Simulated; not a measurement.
## ScS: levels along high-symmetry lines

```xyz
2
Lattice="0.0000 2.5830 2.5830 2.5830 0.0000 2.5830 2.5830 2.5830 0.0000" Properties=species:S:1:pos:R:3 pbc="T T T"
Sc    2.5830    2.5830    2.5830
S     0.0000    0.0000    0.0000
```

Atom numbers follow the list: Sc1, S2.

The cell comes from COD entry 1539525, which wasn't checked; take it as a given geometry.

Spin polarisation is left out, and whether a magnetic state lies lower isn't shown here.

Theory: DFT, LDA, all-electron LAPW, scalar-relativistic.

Sampling and basis: a Γ-centred 10×10×10 k mesh, Fermi–Dirac smearing of 0.02 eV, basis error target 0.25 meV/atom, no spin polarisation.

Points in fractions of the reciprocal vectors of this cell: Γ (0, 0, 0), X (0.5, 0, 0.5), U (0.625, 0.25, 0.625), K (0.375, 0.375, 0.75), L (0.5, 0.5, 0.5), W (0.5, 0.25, 0.75). The path joins them by straight lines in the order Γ–X–U–K–Γ–L–W–X; legs that retrace an earlier one aren't tabulated. Energies are in eV from the Fermi level.

Question: Metal or insulator at this level of theory?

Answer: No gap opens: metallic or semimetallic.

Question: Tabulate bands 10 to 16, counted from the lowest band of the run, along the path.

Answer: 
```json
{"k (1/Å)": "0.00", "point": "Γ", "band 10": "-2.94", "band 11": "-2.94", "band 12": "-2.94", "band 13": "-0.39", "band 14": "-0.39", "band 15": "-0.39", "band 16": "0.11"}
{"k (1/Å)": "0.17", "point": "", "band 10": "-3.56", "band 11": "-3.10", "band 12": "-3.10", "band 13": "-0.52", "band 14": "-0.10", "band 15": "-0.10", "band 16": "0.15"}
{"k (1/Å)": "0.35", "point": "", "band 10": "-4.64", "band 11": "-3.44", "band 12": "-3.44", "band 13": "-0.84", "band 14": "0.27", "band 15": "0.57", "band 16": "0.57"}
{"k (1/Å)": "0.52", "point": "", "band 10": "-5.57", "band 11": "-3.75", "band 12": "-3.75", "band 13": "-1.26", "band 14": "0.43", "band 15": "1.33", "band 16": "1.33"}
{"k (1/Å)": "0.70", "point": "", "band 10": "-6.17", "band 11": "-3.97", "band 12": "-3.97", "band 13": "-1.67", "band 14": "0.63", "band 15": "1.91", "band 16": "1.91"}
{"k (1/Å)": "0.87", "point": "", "band 10": "-6.41", "band 11": "-4.11", "band 12": "-4.11", "band 13": "-2.00", "band 14": "0.81", "band 15": "2.20", "band 16": "2.20"}
{"k (1/Å)": "1.04", "point": "", "band 10": "-6.40", "band 11": "-4.17", "band 12": "-4.17", "band 13": "-2.21", "band 14": "0.94", "band 15": "2.26", "band 16": "2.26"}
{"k (1/Å)": "1.22", "point": "X", "band 10": "-6.36", "band 11": "-4.19", "band 12": "-4.19", "band 13": "-2.29", "band 14": "0.99", "band 15": "2.26", "band 16": "2.26"}
{"k (1/Å)": "1.28", "point": "", "band 10": "-6.36", "band 11": "-4.26", "band 12": "-4.20", "band 13": "-2.22", "band 14": "1.02", "band 15": "2.25", "band 16": "2.26"}
{"k (1/Å)": "1.34", "point": "", "band 10": "-6.34", "band 11": "-4.45", "band 12": "-4.25", "band 13": "-2.04", "band 14": "1.12", "band 15": "2.23", "band 16": "2.25"}
{"k (1/Å)": "1.40", "point": "", "band 10": "-6.31", "band 11": "-4.72", "band 12": "-4.31", "band 13": "-1.80", "band 14": "1.28", "band 15": "2.20", "band 16": "2.24"}
{"k (1/Å)": "1.46", "point": "", "band 10": "-6.27", "band 11": "-5.01", "band 12": "-4.39", "band 13": "-1.52", "band 14": "1.50", "band 15": "2.15", "band 16": "2.22"}
{"k (1/Å)": "1.52", "point": "", "band 10": "-6.22", "band 11": "-5.31", "band 12": "-4.48", "band 13": "-1.21", "band 14": "1.76", "band 15": "2.09", "band 16": "2.19"}
{"k (1/Å)": "1.58", "point": "", "band 10": "-6.15", "band 11": "-5.61", "band 12": "-4.57", "band 13": "-0.89", "band 14": "2.01", "band 15": "2.06", "band 16": "2.15"}
{"k (1/Å)": "1.65", "point": "U", "band 10": "-6.08", "band 11": "-5.88", "band 12": "-4.66", "band 13": "-0.54", "band 14": "1.92", "band 15": "2.11", "band 16": "2.37"}
{"k (1/Å)": "1.75", "point": "", "band 10": "-6.11", "band 11": "-5.90", "band 12": "-4.76", "band 13": "-0.28", "band 14": "1.75", "band 15": "2.12", "band 16": "2.34"}
{"k (1/Å)": "1.86", "point": "", "band 10": "-6.21", "band 11": "-5.79", "band 12": "-4.93", "band 13": "0.10", "band 14": "1.43", "band 15": "2.13", "band 16": "2.35"}
{"k (1/Å)": "1.97", "point": "", "band 10": "-6.27", "band 11": "-5.68", "band 12": "-5.08", "band 13": "0.56", "band 14": "1.02", "band 15": "2.13", "band 16": "2.37"}
{"k (1/Å)": "2.07", "point": "", "band 10": "-6.27", "band 11": "-5.68", "band 12": "-5.08", "band 13": "0.56", "band 14": "1.02", "band 15": "2.13", "band 16": "2.37"}
{"k (1/Å)": "2.18", "point": "", "band 10": "-6.21", "band 11": "-5.79", "band 12": "-4.93", "band 13": "0.10", "band 14": "1.43", "band 15": "2.13", "band 16": "2.35"}
{"k (1/Å)": "2.28", "point": "", "band 10": "-6.11", "band 11": "-5.90", "band 12": "-4.76", "band 13": "-0.28", "band 14": "1.75", "band 15": "2.12", "band 16": "2.34"}
{"k (1/Å)": "2.39", "point": "K", "band 10": "-6.08", "band 11": "-5.88", "band 12": "-4.66", "band 13": "-0.54", "band 14": "1.92", "band 15": "2.11", "band 16": "2.37"}
{"k (1/Å)": "2.58", "point": "", "band 10": "-6.50", "band 11": "-5.77", "band 12": "-4.87", "band 13": "0.55", "band 14": "1.57", "band 15": "1.87", "band 16": "2.07"}
{"k (1/Å)": "2.76", "point": "", "band 10": "-6.69", "band 11": "-5.35", "band 12": "-4.92", "band 13": "1.13", "band 14": "1.49", "band 15": "1.52", "band 16": "1.77"}
{"k (1/Å)": "2.94", "point": "", "band 10": "-6.37", "band 11": "-4.83", "band 12": "-4.77", "band 13": "0.67", "band 14": "1.00", "band 15": "1.26", "band 16": "1.89"}
{"k (1/Å)": "3.13", "point": "", "band 10": "-5.63", "band 11": "-4.41", "band 12": "-4.24", "band 13": "0.24", "band 14": "0.51", "band 15": "0.82", "band 16": "1.33"}
{"k (1/Å)": "3.31", "point": "", "band 10": "-4.61", "band 11": "-3.87", "band 12": "-3.63", "band 13": "-0.10", "band 14": "0.06", "band 15": "0.34", "band 16": "0.75"}
{"k (1/Å)": "3.50", "point": "", "band 10": "-3.52", "band 11": "-3.26", "band 12": "-3.14", "band 13": "-0.32", "band 14": "-0.26", "band 15": "-0.13", "band 16": "0.31"}
{"k (1/Å)": "3.68", "point": "Γ", "band 10": "-2.94", "band 11": "-2.94", "band 12": "-2.94", "band 13": "-0.39", "band 14": "-0.39", "band 15": "-0.39", "band 16": "0.11"}
{"k (1/Å)": "3.83", "point": "", "band 10": "-3.32", "band 11": "-3.14", "band 12": "-3.14", "band 13": "-0.30", "band 14": "-0.30", "band 15": "-0.27", "band 16": "0.37"}
{"k (1/Å)": "3.98", "point": "", "band 10": "-4.18", "band 11": "-3.57", "band 12": "-3.57", "band 13": "-0.06", "band 14": "-0.06", "band 15": "-0.06", "band 16": "1.02"}
{"k (1/Å)": "4.13", "point": "", "band 10": "-5.16", "band 11": "-4.04", "band 12": "-4.04", "band 13": "0.16", "band 14": "0.28", "band 15": "0.28", "band 16": "1.85"}
{"k (1/Å)": "4.28", "point": "", "band 10": "-6.08", "band 11": "-4.45", "band 12": "-4.45", "band 13": "0.46", "band 14": "0.71", "band 15": "0.71", "band 16": "2.74"}
{"k (1/Å)": "4.43", "point": "", "band 10": "-6.84", "band 11": "-4.75", "band 12": "-4.75", "band 13": "0.87", "band 14": "1.17", "band 15": "1.17", "band 16": "3.57"}
{"k (1/Å)": "4.58", "point": "", "band 10": "-7.36", "band 11": "-4.95", "band 12": "-4.95", "band 13": "1.43", "band 14": "1.55", "band 15": "1.55", "band 16": "2.99"}
{"k (1/Å)": "4.73", "point": "L", "band 10": "-7.54", "band 11": "-5.01", "band 12": "-5.01", "band 13": "1.71", "band 14": "1.71", "band 15": "1.98", "band 16": "2.32"}
{"k (1/Å)": "4.86", "point": "", "band 10": "-7.49", "band 11": "-5.05", "band 12": "-5.00", "band 13": "1.50", "band 14": "1.70", "band 15": "1.93", "band 16": "2.62"}
{"k (1/Å)": "4.98", "point": "", "band 10": "-7.33", "band 11": "-5.17", "band 12": "-4.97", "band 13": "1.23", "band 14": "1.56", "band 15": "1.90", "band 16": "3.06"}
{"k (1/Å)": "5.10", "point": "", "band 10": "-7.07", "band 11": "-5.33", "band 12": "-4.95", "band 13": "1.02", "band 14": "1.29", "band 15": "1.96", "band 16": "3.09"}
{"k (1/Å)": "5.23", "point": "", "band 10": "-6.74", "band 11": "-5.49", "band 12": "-4.97", "band 13": "0.88", "band 14": "1.02", "band 15": "2.05", "band 16": "2.83"}
{"k (1/Å)": "5.35", "point": "", "band 10": "-6.37", "band 11": "-5.63", "band 12": "-5.06", "band 13": "0.79", "band 14": "0.83", "band 15": "2.12", "band 16": "2.46"}
{"k (1/Å)": "5.47", "point": "", "band 10": "-5.99", "band 11": "-5.72", "band 12": "-5.25", "band 13": "0.75", "band 14": "0.75", "band 15": "2.01", "band 16": "2.26"}
{"k (1/Å)": "5.59", "point": "W", "band 10": "-5.75", "band 11": "-5.75", "band 12": "-5.42", "band 13": "0.74", "band 14": "0.74", "band 15": "1.88", "band 16": "2.27"}
{"k (1/Å)": "5.68", "point": "", "band 10": "-5.92", "band 11": "-5.55", "band 12": "-5.37", "band 13": "0.23", "band 14": "1.20", "band 15": "1.84", "band 16": "2.27"}
{"k (1/Å)": "5.77", "point": "", "band 10": "-6.06", "band 11": "-5.32", "band 12": "-5.22", "band 13": "-0.31", "band 14": "1.58", "band 15": "1.73", "band 16": "2.26"}
{"k (1/Å)": "5.86", "point": "", "band 10": "-6.17", "band 11": "-5.06", "band 12": "-5.00", "band 13": "-0.85", "band 14": "1.58", "band 15": "1.86", "band 16": "2.26"}
{"k (1/Å)": "5.94", "point": "", "band 10": "-6.26", "band 11": "-4.79", "band 12": "-4.73", "band 13": "-1.36", "band 14": "1.41", "band 15": "2.06", "band 16": "2.26"}
{"k (1/Å)": "6.03", "point": "", "band 10": "-6.32", "band 11": "-4.51", "band 12": "-4.46", "band 13": "-1.82", "band 14": "1.21", "band 15": "2.18", "band 16": "2.26"}
{"k (1/Å)": "6.12", "point": "", "band 10": "-6.35", "band 11": "-4.28", "band 12": "-4.27", "band 13": "-2.16", "band 14": "1.05", "band 15": "2.24", "band 16": "2.26"}
{"k (1/Å)": "6.20", "point": "X", "band 10": "-6.36", "band 11": "-4.19", "band 12": "-4.19", "band 13": "-2.29", "band 14": "0.99", "band 15": "2.26", "band 16": "2.26"}
```

Time and hardware: the run behind this (2 atoms in its input) took 19 s (wall time) on one thread of Arm Neoverse V2, with a peak memory of 0.33 GiB. The command was `dft run input.yaml --threads 1 --pin off --max-ram 3072MiB --backend cpu --events-out ev --progress --plain --runs-dir out`. The host was shared with other jobs. The program was a development build.
